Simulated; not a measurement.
# CsFe₂As₂ (I4/mmm): electronic heat capacity from the density of states

These are results of DFT PBE, scalar-relativistic, plane waves, PAW, not measurements.

Cutoff 420 eV; k points 14×14×14 on the computed 5-atom cell (Γ-centred); Gaussian smearing, width 0.10 eV; collinear spin from starting moments 0 1.04 1.04 0 0 μB.

Relaxed cell: I4/mmm, a = 3.772 Å, b = 3.772 Å, c = 15.519 Å, α = 90.00°, β = 90.00°, γ = 90.00°, 5 atoms in the primitive cell. Whether it is the stable form of this composition wasn't checked.

The density of states at the Fermi level is 4.664 states/eV in the cell of 5 atoms (1 formula unit; both spins, tetrahedra on a 21×21×21 mesh). The run ends with a moment of 1.63 μB a cell (largest on a site 0.94 μB), and the figure is for this state; a paramagnetic sample can have a quite different one. Another magnetic order, if the compound takes it, can change N(E_F) and the shape of the cell a good deal, and may open a gap, where γ is close to zero.

**Question.** What Sommerfeld coefficient does this give?

**Answer.** Per formula unit N(E_F) = 4.664 states/eV. γ = (π²/3) k_B² N(E_F) N_A = 2.357 mJ/(mol K²) per state/eV, so γ = 11.0 mJ/(mol K²), a mole of formula units. This is the bare band result: a measured γ of the same phase and magnetic order is as a rule larger by a factor 1 + λ from phonons and spin fluctuations. N(E_F) at one energy is sensitive to the mesh where the density of states has sharp peaks.

Spin-orbit coupling is left out, which matters for the bands of heavy elements. Only parallel moments were tried here.

Only this magnetic start was tried.

Cost: 1 run of about 8.7 core-minutes, on Arm Neoverse V2 (shared hosts).